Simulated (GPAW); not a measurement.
# NdH2: equation of state with PBE

Crystal: NdH2.

```
Nd H
1.0
     0.00000    2.73500    2.73500
     2.73500    0.00000    2.73500
     2.73500    2.73500    0.00000
Nd H
1 2
Cartesian
  0.0000 0.0000 0.0000
  4.1025 4.1025 4.1025
  1.3675 1.3675 1.3675
```

```yaml
Program: GPAW 26.7.0
Task: equation of state
Functional: PBE
Potentials_or_basis: GPAW PAW data sets (gpaw-data 1.2.1)
Cutoff: 800 eV
Basis: pw
k_mesh: 8 × 8 × 8
Occupations: fermi-dirac, width 0.05 eV
Spin: collinear spin, ferromagnetic start
Starting_moments: "[3.0, 0.0, 0.0] μB"
```

```
Equilibrium volume                      : 14.15 Å³/atom
Bulk modulus                            : 51 GPa
Pressure derivative of the bulk modulus : 3.3
```

Energy against volume, from the lowest point:
| volume (Å³/atom) | energy (meV/atom) |
| --- | --- |
| 12.821 | 22.64 |
| 13.093 | 13.85 |
| 13.366 | 7.38 |
| 13.639 | 3.02 |
| 13.912 | 0.62 |
| 14.185 | 0.00 |
| 14.457 | 1.03 |

Run time: 11 min on 1 thread of Arm Neoverse V1 (shared host), peak memory 0.48 GiB.

Caveat: one-centre terms of the f shell are cut off; the magnetic or orbital state may not be the lowest; without U or exact exchange the f levels are misplaced, which can close gaps and shift moments and volumes. The state reached can hang on the start; a lower one may exist.
